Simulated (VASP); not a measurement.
# FeO: energy and pressure at two fixed cells

FeO, R3m (no. 160), 2 atoms in the cell. Slater exchange only; PAW potentials Fe, O (PBE set).

The cell is changed on purpose: last atom moved by 0.05 Å along a1+a2+a3.

Second cell: the displaced cell, volume scaled by 1.03.

## Input

INCAR:
```
SYSTEM = FeO
PREC = Accurate
ENCUT = 1200
EDIFF = 1E-8
ISMEAR = 0
SIGMA = 0.02
LREAL = .FALSE.
LASPH = .TRUE.
GGA_COMPAT = .FALSE.
ALGO = Normal
NELM = 150
ISIF = 2
LWAVE = .FALSE.
LCHARG = .FALSE.
ISPIN = 2
MAGMOM = 3 0
LORBIT = 11
LMAXMIX = 4
GGA = SL
NBANDS = 18
KPAR = 4
ADDGRID = .TRUE.
```

KPOINTS:
```
Automatic mesh
0
Gamma
  12 12 12
  0 0 0
```

POSCAR.step1:
```
FeO
1.0
    0.0000000000      2.1767419820      2.1767419820
    2.1767419820      0.0000000000      2.1767419820
    2.1767419820      2.1767419820      0.0000000000
Fe O
1 1
Direct
    0.0000000000      0.0000000000      0.0000000000
    0.5066965600      0.5066965600      0.5066965600
```

POSCAR.step2:
```
FeO
1.0
    0.0000000000      2.1554000000      2.1554000000
    2.1554000000      0.0000000000      2.1554000000
    2.1554000000      2.1554000000      0.0000000000
Fe O
1 1
Direct
    0.0000000000      0.0000000000      0.0000000000
    0.5066965600      0.5066965600      0.5066965600
```

Commands (each step's output is kept before the next begins):
```
cat potpaw_PBE.64/Fe/POTCAR potpaw_PBE.64/O/POTCAR > POTCAR
cp POSCAR.step1 POSCAR
mpirun -np 4 vasp_std > vasp.out
rm WAVECAR CHG
cp POSCAR.step2 POSCAR
mpirun -np 4 vasp_std > vasp.out
```

## Result

- Energy of the cell in POSCAR.step1 less that of the cell in POSCAR.step2 (eV/atom): 0.0131
- Pressure on the cell in POSCAR.step2 (GPa): -4.4
- Gap of the cell in POSCAR.step2 on the mesh (eV): 0.00
- Moment (μB/cell): 4.00

POSCAR.step1 is the displaced cell, volume scaled by 1.03; POSCAR.step2 is the given cell with its last atom moved by 0.05 A along a1+a2+a3, and the other values belong to it.

Limits: Only one ferromagnetic start was run, so another order may lie lower, and runs that end with different moments don't compare functionals or settings alone; semilocal functionals, and a ferromagnetic order set by the start, often leave transition-metal compounds without the gap that they have; one atom is displaced by 0.05 Å on purpose; pressure, forces and gap belong to that cell (POSCAR.step2), and the energy difference is that of POSCAR.step1 less this one.

VASP 6.6.1 took 263 s on 4 cores (Intel Xeon Platinum 8259CL @ 2.50GHz (Skylake/Cascade Lake)), a shared host.
